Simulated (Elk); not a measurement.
## A series in volume per atom on Cr

All-electron APW+lo DFT of a crystal at fixed atoms; charges and moments inside the muffin-tin spheres and between them, moments signed along the start. The results are calculated, by Elk 11.2.3 patched.

Cell of the first row (space group Im-3m, No. 229):
```
cell vectors (Å)
  -1.4125     1.4125     1.4125
   1.4125    -1.4125     1.4125
   1.4125     1.4125    -1.4125
atoms (fractions of the cell vectors)
Cr  0.00000  0.00000  0.00000
```

Settings of every row: method all-electron APW+lo; functional PBE; relativity scalar; k mesh 16x16x16; filling fermi-dirac; smearing width 0.0544 eV; radius times cutoff 8; density cutoff 16 1/bohr; wave l max 10; potential l max 7; inner l max 3; radial mesh scale 2; empty states per atom 8; radial step 4; loop limit 120; seed field 0.5 atomic units; point nuclei yes; added local orbitals none.

Atom:
| element | start moment (sign of the seed field) | sphere radius (Å) |
| --- | --- | --- |
| Cr | 1 | 1.1483 |

Limits: a known weakness of the program can leave such a cell on a higher state; cell far from its zero-pressure volume; few empty states for spin.

| row | volume per atom (Å³) | interstitial charge (electrons) |
| --- | --- | --- |
| 1 | 11.273 | 1.5865 |
| 2 | 11.279 | 1.5874 |
| 3 | 11.513 | 1.6201 |
| 4 | 11.633 | 1.6361 |
| 5 | 11.753 | 1.6516 |
| 6 | 11.993 | 1.6811 |
| 7 | 12.112 | 1.6952 |
| 8 | 12.232 | 1.7088 |
| 9 | 12.352 | ? |
| 10 | 12.472 | 1.7349 |
| 11 | 12.712 | 1.7594 |

Cell moment is 0 bohr magneton in every row; interstitial moment is 0 bohr magneton in every row.

Question: what interstitial charge should row 9 give?

Worked fit of interstitial charge. Take t = volume per atom − 12, in Å³. The shown rows have t = -0.727, -0.721, -0.487, -0.367, -0.247, -0.007, 0.112, 0.232, 0.472, 0.712. Least squares give interstitial charge = 1.68202 + 0.11973 × t − 0.0158 × t² electrons; a straight line predicts inner rows, each left out in turn, worse (root mean square 0.0031 against 0.00014 electrons). The rows lie off it by -0.0001, -0.0001, 0.0001, 0.0001, 0.0001, -0.0001, 0.0000, -0.0001, -0.0001, 0.0001. The withheld row has t = 0.352, so the fit gives 1.68202 + 0.11973 × (0.352) − 0.0158 × (0.352)² = 1.7222 electrons.

The calculation gave 1.7221 electrons. The fit lies 0.0001 electrons (0.058 % of the column's range) above it, one unit of the last digit.

Timing: 11 timed runs behind this needed 1.7 to 4.5 min of wall time each (median 2 min), on one thread of Arm Neoverse N1 or Intel Xeon 6975P-C (Granite Rapids), where recorded. Launch command: `OMP_NUM_THREADS=1 elk`. Some hosts were shared with other jobs.
